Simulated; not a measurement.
**NbPd3: stiffness from a series of strains**

```xyz
4
Lattice="-1.9350 1.9350 3.9800 1.9350 -1.9350 3.9800 1.9350 1.9350 -3.9800" Properties=species:S:1:pos:R:3 pbc="T T T"
Nb    0.0000    0.0000    0.0000
Pd    0.0000    1.9350    1.9900
Pd    1.9350    0.0000    1.9900
Pd    0.0000    0.0000    3.9800
```

Atoms are numbered in the order listed.

Conventional cell: a = 3.870 Å, b = 3.870 Å, c = 7.960 Å, α = 90.00°, β = 90.00°, γ = 90.00°. Nb (atom 1) is surrounded by 12 Pd at 2.74 to 2.78 Å. Pd (atom 2) is surrounded by 8 Pd at 2.74 to 2.78 Å and 4 Nb at 2.78 Å. Pd (atom 4) has 4 Nb at 2.74 Å and 8 Pd at 2.78 Å as nearest neighbours.

The geometry is COD entry 1522416, unchecked; take it as a test cell.

Spin polarisation is left out, and whether a magnetic state lies lower isn't shown here.

All numbers below come from an electronic-structure code, DFT, LDA, all-electron LAPW, scalar-relativistic.

Sampling and basis: a Γ-centred 15×15×15 k mesh, Fermi–Dirac smearing of 0.03 eV, basis error target 0.5 meV/atom, no spin polarisation.

The strain is applied along the Cartesian axes of the cell as listed (the other components stay zero). Fractional coordinates are held (clamped ions).

σ is the change of stress from the unstrained cell, whose pressure is -4.41 GPa (positive in compression); in σ tension is positive, so slopes are stress–strain coefficients at that pressure. In a metal the k mesh adds noise.

Only quantities that a quadratic follows smoothly over the whole series are listed; rougher ones are left out.

| εxx = εyy | σzz (GPa) | σxx (GPa) |
| --- | --- | --- |
| -0.0200 | -7.55 | -11.38 |
| -0.0100 | -3.58 | -5.36 |
| 0.0000 | 0.00 | 0.00 |
| 0.0200 | 6.15 | 8.94 |

Q: Fit the series and read off the stiffness at zero strain.

A: Least-squares fits y = p0 + p1 x + p2 x² to the rows give σzz (GPa): p1 = 342, p2 = -1800; σxx (GPa): p1 = 508, p2 = -3100. So C13 + C23 = 342 GPa and C11 + C12 = 508 GPa, for these axes.

Q: One run, at εxx = εyy = 0.0100, is withheld. Predict its row.

A: The fits give 3.26, 4.78; the run gave 3.23, 4.75.

Run times: 5 timed runs behind this (inputs of 4 atoms) took 7.3 to 11 min of wall time each (median 7.7 min), on one thread of Arm Neoverse V1 or Arm Neoverse V2. Launch command: `dft run input.yaml --threads 1 --pin off --max-ram 4096MiB --backend cpu --events-out ev --progress --plain --runs-dir out`. The hosts were shared, so the times are rough. The program was a development build.
